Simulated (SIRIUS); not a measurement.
PtS:

```
CELL_PARAMETERS angstrom
3.49446 0.00000 0.00000
0.00000 3.49446 0.00000
0.00000 0.00000 6.11629
ATOMIC_POSITIONS crystal
Pt 0.00000 0.50000 0.00000
Pt 0.50000 0.00000 0.50000
S 0.00000 0.00000 0.25000
S 0.00000 0.00000 0.75000
```

The cell comes from a database or a generator and needn't be the stable form of this composition.

```yaml
Program: SIRIUS 7.12.0
Task: single point
Functional: PBEsol
Potentials_or_basis: PseudoDojo 0.4.1 PBEsol standard (scalar relativistic)
Cutoff: 1152 eV
Density_cutoff: 4606 eV
k_mesh: 8 × 8 × 5
Occupations: fermi-dirac, width 0.05 eV
Spin: no spin polarisation
```

On this cell: pressure -3.2 GPa; largest force under 0.003 eV/Å; band gap on the k mesh 0.42 eV.

The same run follows on a disturbed copy (atoms moved at random, drawn with an rms of 0.05 Å):

```
CELL_PARAMETERS angstrom
3.49446 0.00000 0.00000
0.00000 3.49446 0.00000
0.00000 0.00000 6.11629
ATOMIC_POSITIONS crystal
Pt 0.03214 0.51494 0.00349
Pt 0.49434 0.00818 0.50058
S 0.00116 0.98373 0.25255
S 0.98112 0.99558 0.75215
```

Question: What changes?

Answer: The energy moves by +50.5 meV/atom; pressure -2.6 GPa; largest force 2.081 eV/Å; band gap on the k mesh 0.40 eV.

Forces in eV/Å, atoms in the order of the input:
```
Pt  -1.032 -1.788 -0.262
Pt  -0.566 -0.692  0.160
S    0.399  1.490  0.092
S    1.199  0.990  0.010
```

Stress tensor (GPa, compression positive):
```
-2.70 -0.44  2.17
-0.44 -2.08  1.41
 2.17  1.41 -3.16
```

Caveats: spin-orbit coupling is left out, which moves the levels of the heavy elements; an odd mesh through Γ misses points on the zone boundary, where band edges often lie.

Of two timed runs behind this (PBEsol single point; inputs of 4 atoms), the shorter needed 2.6 min of wall time and the longer 3.5 min, on 1 to 4 threads of Intel Xeon 6975P-C (Granite Rapids). The hosts were shared with other jobs.
